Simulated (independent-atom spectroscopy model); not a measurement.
Data sheet for InSb₂S₄Cl from an independent-atom model

Density 4.456 g/cm³ (from a cell in the Crystallography Open Database); formula mass 522 g/mol; mass fractions In 22.0 %, Sb 46.6 %, S 24.6 %, Cl 6.8 %.

**Ion backscattering.** Simulated ion backscattering from a thin film (Rutherford cross sections with L'Ecuyer screening, mean atomic weights, no energy loss or resonances); ideal resolution, and atoms about as light as the ion give no peak.

Conditions: 1.5 MeV ⁴He ions, scattering angle 170°.

```
energy (keV)  assignment  relative intensity  kinematic factor  cross section (b/sr)
         911           S                19.3            0.6076                 0.579
         956          Cl                 5.5            0.6375                 0.657
        1306          In                46.2            0.8707                  5.54
        1316          Sb               100.0            0.8776                  5.99
```

**Neutron scattering length density.** Calculated from tabulated bound coherent scattering lengths (real part) and cross sections, with absorption scaled as 1/v; nuclear scattering only. The compound holds a resonant absorber, so the scattering length and the 1/v rule are uncertain.

Wavelength 4.75 Å.

```
Scattering length density                                : 1.86 × 10⁻⁶ Å⁻²
Critical q                                               : 0.00967 Å⁻¹
Absorption coefficient                                   : 3.25 cm⁻¹
Incoherent coefficient                                   : 0.0302 cm⁻¹
N × coherent cross section (no crystal structure)        : 0.131 cm⁻¹
1/e length, absorption and incoherent                    : 3.05 mm
X-ray scattering length density at Cu Kα (rₑNΣf₁, Henke) : 33.9 × 10⁻⁶ Å⁻²
```
